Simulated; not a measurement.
# GaPO4, a database entry at a rescaled volume

```
CELL_PARAMETERS angstrom
3.48014 3.48014 0.00000
3.48014 -3.48014 0.00000
0.00000 0.00000 -6.85937
ATOMIC_POSITIONS crystal
Ga 0.18300 0.81700 0.75000
Ga 0.81700 0.18300 0.25000
P 0.32700 0.32700 0.00000
P 0.67300 0.67300 0.50000
O 0.63500 0.27700 0.03500
O 0.36500 0.72300 0.53500
O 0.27700 0.63500 0.96500
O 0.72300 0.36500 0.46500
O 0.23300 0.16300 0.81800
O 0.76700 0.83700 0.31800
O 0.16300 0.23300 0.18200
O 0.83700 0.76700 0.68200
```

Method: PBE, no spin polarisation; PAW, plane waves to 420 eV, 5×5×4 Γ-centred mesh, fermi-dirac occupations (width 0.1 eV), atoms fixed.

(1) Is there a gap, and of what kind?

(2) What is the character of the valence top and the conduction bottom?

(3) What does the stress say?

(4) Is it stable against the elements?

Origin: a database entry at a rescaled volume. Caveats: atoms or cell far from equilibrium.

Answers

(1) The gap is 4.86 eV, direct at the points sampled.

(2) Within 0.7 eV of the edges, the states project mainly on O p (97 %) below the gap and on Ga s (40 %), O s (22 %) and P s (13 %) above it.

(3) The pressure is 5.4 GPa (compression positive), so with the atoms held at these fractions the cell would first expand; the forces are large, so a full relaxation may end otherwise. The principal stresses 3.9, 5.3, 7.1 GPa differ, so its shape would change too.

(4) -2.06 eV an atom against the elements' usual phases (free molecules for gases, crystals otherwise, with no correction for O₂ or N₂), so it is bound against them; other compounds may still compete. Relaxing would lower it.

Cost: the run behind this (12 atoms in its input) took 1.9 min (wall time) on one thread (processor not recorded). The program was a development build.
